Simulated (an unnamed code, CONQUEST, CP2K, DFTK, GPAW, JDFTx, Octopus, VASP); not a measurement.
**TiCo: 9 runs at one level of theory**

```
Co Ti
1.0
     2.98611    0.00000    0.00000
     0.00000    2.98611    0.00000
     0.00000    0.00000    2.98611
Co Ti
1 1
Direct
  0.50000 0.50000 0.50000
  0.00000 0.00000 0.00000
```

The cell comes from a database or a generator and needn't be the stable form of this composition.

Alike in all runs: task single point; functional PBE; k mesh 9 × 9 × 9; occupations fermi-dirac, width 0.05 eV; collinear spin, ferromagnetic start; no spin-orbit coupling. Pressure is positive in compression and, in plane waves, holds the error of the finite cutoff.

| program and potentials | plane-wave cutoff (eV) | notes | pressure (GPa) | net moment per atom (μB) |
| --- | --- | --- | --- | --- |
| GPAW, GPAW PAW data sets (gpaw-data 1.2.1) | 600 | 10.5 valence electrons an atom on average | -1.02 | 0.41 |
| DFTK, PseudoDojo SR PBE 0.4.1 standard (PBE) | 1306 | 14.5 valence electrons an atom on average | -0.49 | 0.41 |
| JDFTx, PseudoDojo-SR-PBE-0.5-standard | 1306 | 14.5 valence electrons an atom on average | -0.38 | 0.41 |
| CP2K, POTENTIAL_UZH Co GTH-PBE-q17, Ti GTH-PBE-q12; TZVP-MOLOPT-PBE-GTH basis | - | atomic basis; 14.5 valence electrons an atom on average | 0.48 | 0.43 |
| CONQUEST, PseudoDojo NC PBE, DZP, grid cutoff 150 Ha | - | atomic basis; 14.5 valence electrons an atom on average | 1.67 | 0.41 |
| Octopus, pseudodojo_pbe (PseudoDojo 0.5, PBE) | - | 14.5 valence electrons an atom on average | - | 0.41 |
| CP2K, POTENTIAL_UZH Co GTH-PBE-q17; GTH_POTENTIALS Ti GTH-PBE-q12; TZVP-MOLOPT-PBE-GTH, TZVP-MOLOPT-SR-GTH basis | - | atomic basis; 14.5 valence electrons an atom on average | 0.66 | 0.43 |
| VASP, PBE PAW files Co, Ti_sv, 520 eV | 520 | 10.5 valence electrons an atom on average | -1.12 | 0.40 |
| unnamed code, all-electron LAPW, scalar-relativistic | - | - | -0.49 | 0.42 |

The pressure spans -1.12 (VASP, PBE PAW files Co, Ti_sv, 520 eV) to 1.67 GPa (CONQUEST, PseudoDojo NC PBE, DZP, grid cutoff 150 Ha), with all-electron results at -0.49. The net moment per atom spans 0.40 (VASP, PBE PAW files Co, Ti_sv, 520 eV) to 0.43 μB (CP2K, POTENTIAL_UZH Co GTH-PBE-q17, Ti GTH-PBE-q12; TZVP-MOLOPT-PBE-GTH basis), with all-electron results at 0.42. The state is the one that the start led to, which needn't be the lowest. Rows in atomic bases carry the error of their basis and grid, which can be large.

Differences between rows come from potentials, basis sets and numerical settings, since the functional is the same but for its coding. Runs on potential files found faulty are left out.

All nine runs converge to a spin-polarised state with nearly the same moment, 0.40 to 0.43 μB per atom, so the magnetism is very unlikely to be an artefact of one potential or basis. It conflicts with experiment, where ordered stoichiometric TiCo is an exchange-enhanced paramagnet. The likely cause is that a semilocal functional leaves out the spin fluctuations that suppress weak itinerant moments. The moment itself probably has a Stoner origin: compared with TiFe, whose Fermi level lies in a pseudogap between bonding and antibonding d states, the extra electron of Co enters antibonding states of higher density.

The pressures are small for a stiff intermetallic, which puts the cell close to the PBE equilibrium volume of this magnetic state. The two PAW runs, at -1.02 and -1.12 GPa, lie below the all-electron -0.49 GPa, possibly because they freeze the Co 3s and 3p shells, though the construction of the data sets could do the same. The three positive values all come from atomic bases, as expected if incomplete bases underbind the crystal.

Time and hardware: PBE single point in the unnamed code, 32 s on 2 threads. Each time covers all that its run computed. The hosts were shared, so the times are rough. The unnamed code was a development build.
